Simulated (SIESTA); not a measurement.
Fe:

```xyz
1
Lattice="-1.4430 1.4430 1.4430 1.4430 -1.4430 1.4430 1.4430 1.4430 -1.4430" Properties=species:S:1:pos:R:3 pbc="T T T"
Fe    0.0000    0.0000    0.0000
```

Program: SIESTA 5.4.2. Alike in all runs: cell as given; k mesh 13 × 13 × 13; smearing fermi-dirac 0.05 eV; grid cutoff 800 Ry; energy shift 0.003 Ry.

Order these runs on this cell by their pressure, lowest first.
A. level LDA; potentials or basis PseudoDojo 0.4 standard (LDA files), DZP (energy shift 0.003 Ry; two zetas on semicore shells); spin collinear, ferromagnetic start
B. level PBEsol; potentials or basis PseudoDojo 0.4 standard (PBEsol files), DZP (energy shift 0.003 Ry; two zetas on semicore shells); spin collinear, zero start
C. level PBEsol; potentials or basis PseudoDojo 0.4 standard (PBEsol files), DZP (energy shift 0.003 Ry; two zetas on semicore shells); spin collinear, ferromagnetic start

B (-36.6 GPa), A (-25.7 GPa), C (-17.2 GPa).

Caveats: short orbitals over semicore shells can move pressures by several GPa; the basis of atomic orbitals isn't converged, which shifts pressures, moduli and gaps; the pressure on the cell as given is tens of GPa (some runs); so large a pressure means that the cell lies far from this level's equilibrium, or that cutoff or potentials fall short (some runs).

Runs at the PBE level aren't shown here.

Wall time of the runs: LDA band structure, 65 s; PBEsol single point (2 runs), 2 to 4.1 min each. They ran on one thread of various AMD EPYC, Arm Neoverse and Intel Xeon processors. Launch command of the longest: `siesta Fe.fdf > Fe.out 2>&1`. The times give a sense of scale, and aren't a controlled comparison. The hosts were shared, so the times are rough.
